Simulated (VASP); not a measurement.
Ca3SnO:

```
CELL_PARAMETERS angstrom
4.83400 0.00000 0.00000
0.00000 4.83400 0.00000
0.00000 0.00000 4.83400
ATOMIC_POSITIONS crystal
Sn 0.00000 0.00000 0.00000
Ca 0.50000 0.50000 0.00000
Ca 0.50000 0.00000 0.50000
Ca 0.00000 0.50000 0.50000
O 0.50000 0.50000 0.50000
```

Program: VASP 6.6.1. Alike in all runs: cell as given. Hardware: 1 thread of Intel(R) Xeon(R) Platinum 8488C (Sapphire Rapids), with other jobs on the host.

Q: Order these runs on this cell by their wall time, lowest first.
A. task electric field gradients; level vdW-DF-cx; potentials or basis VASP PAW PBE potentials, release 64 (Sn_d, Ca_sv, O_h); spin SOC, no magnetisation; k mesh 5 × 5 × 5; cutoff (eV) 900; smearing gaussian 0.1 eV; other keys ADDGRID = yes
B. task electron localisation function; level PW91+D4; potentials or basis VASP PAW PBE potentials, release 64 (Sn_d, Ca_sv, O_s); spin off; k mesh 6 × 6 × 6; cutoff (eV) 400; smearing gaussian 0.05 eV
C. task single point; level LDA; potentials or basis VASP PAW LDA potentials, release 54 (Sn_d, Ca_sv, O); spin off; k mesh 6 × 6 × 6; cutoff (eV) 520; smearing gaussian 0.02 eV

A: B (24 s), C (91 s), A (830 s).
